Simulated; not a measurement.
Space group Cm (No. 8). a = 4.978 Å, b = 8.566 Å, c = 5.315 Å, α = 90.00°, β = 108.34°, γ = 90.00°
| atom | site | symmetry | x | y | z |
| --- | --- | --- | --- | --- | --- |
| W | 4b | 1 | 0.3375 | 0.3316 | 0.0083 |
| W | 2a | m | 0.3231 | 0.0000 | 0.9840 |
| W | 2a | m | 0.5084 | 0.0000 | 0.5231 |
| N | 2a | m | 0.9083 | 0.0000 | 0.7495 |
| N | 4b | 1 | 0.4204 | 0.1680 | 0.7472 |
| N | 4b | 1 | 0.5779 | 0.1583 | 0.2507 |
| N | 2a | m | 0.0961 | 0.0000 | 0.2529 |

Equation of state of this W2N3 structure (not necessarily the ground state), with shape and atoms relaxed at each volume where symmetry leaves them free. It has no gap at any of these volumes. Theory: DFT PBEsol, scalar-relativistic, plane waves, PAW.

Cutoff 420 eV; k points 8×8×8 on the computed 10-atom cell (Γ-centred); Gaussian smearing, width 0.10 eV; no spin polarisation.

```
V (Å³/atom) E − E(largest V) (meV/atom) P (GPa)
     10.112                         7.24    19.94
     10.435                       -21.81     9.19
     10.757                       -30.80     0.00
     11.080                       -22.70    -7.85
     11.403                         0.00   -14.52
```

Q: Fit a third-order Birch–Murnaghan equation to E(V).

A: V0 = 10.76 Å³/atom, B0 = 282 GPa, B0' = 4.3.

Spin-orbit coupling is left out, which matters for the bands of heavy elements.

Wall-clock times with 10 atoms in the input, where recorded: PBEsol fixed-volume relaxation (4 runs), 3.5 to 3.8 min each on 2 threads of Arm Neoverse V2; PBEsol cell relaxation, 7.8 min on 2 threads of Arm Neoverse V1. This isn't a like-for-like benchmark. The hosts were shared, and the program was a development build.
